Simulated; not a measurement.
The system is Ta2C.

```
Ta C
1.0
     3.10590    0.00000    0.00000
    -1.55295    2.68979    0.00000
     0.00000    0.00000    4.94640
Ta C
2 1
Direct
  0.66667 0.33333 0.74799
  0.33333 0.66667 0.25201
  0.00000 0.00000 0.00000
```

```yaml
Program: an electronic-structure code
Task: single point
Functional: PBE
Potentials_or_basis: all-electron LAPW, scalar-relativistic
Cutoff: 343 eV (chosen from the basis error)
Basis_error_allowed: 0.001 eV/atom
k_mesh: 10 × 10 × 6
Occupations: fermi-dirac, width 0.05 eV
Spin: no spin polarisation
```

On this cell: pressure 4.0 GPa; largest force 0.198 eV/Å; band gap on the k mesh none (metal or under the smearing width).

The same run follows on a disturbed copy (atoms moved at random, drawn with an rms of 0.05 Å):

```xyz
3
Lattice="3.1059 0.0000 0.0000 -1.5530 2.6898 0.0000 0.0000 0.0000 4.9464" Properties=species:S:1:pos:R:3 pbc="T T T"
Ta    1.5776    0.9184    3.7186
Ta   -0.0101    1.7920    1.2819
C     0.0349   -0.0012    0.0297
```

What changes?

The energy (extrapolated to zero smearing) moves by +3.8 meV/atom; pressure 3.6 GPa; largest force 0.549 eV/Å; band gap on the k mesh none (metal or under the smearing width).

Forces on the atoms (eV/Å):
```
Ta   0.067 -0.224  0.067
Ta   0.430  0.000 -0.014
C   -0.498  0.224 -0.054
```

Stress tensor (GPa, compression positive):
```
4.03 0.03 0.98
0.03 3.91 0.58
0.98 0.58 2.90
```

Of two timed runs behind this (PBE single point; inputs of 3 atoms), the shorter took 61 s of wall time and the longer 8.9 min, on 2 threads of Arm Neoverse N1. Launch command: `dft run input.yaml --threads 2 --pin off --max-ram 5120MiB --backend cpu --events-out ev --progress --plain --runs-dir out`. The hosts were shared with other jobs. The program was a development build.
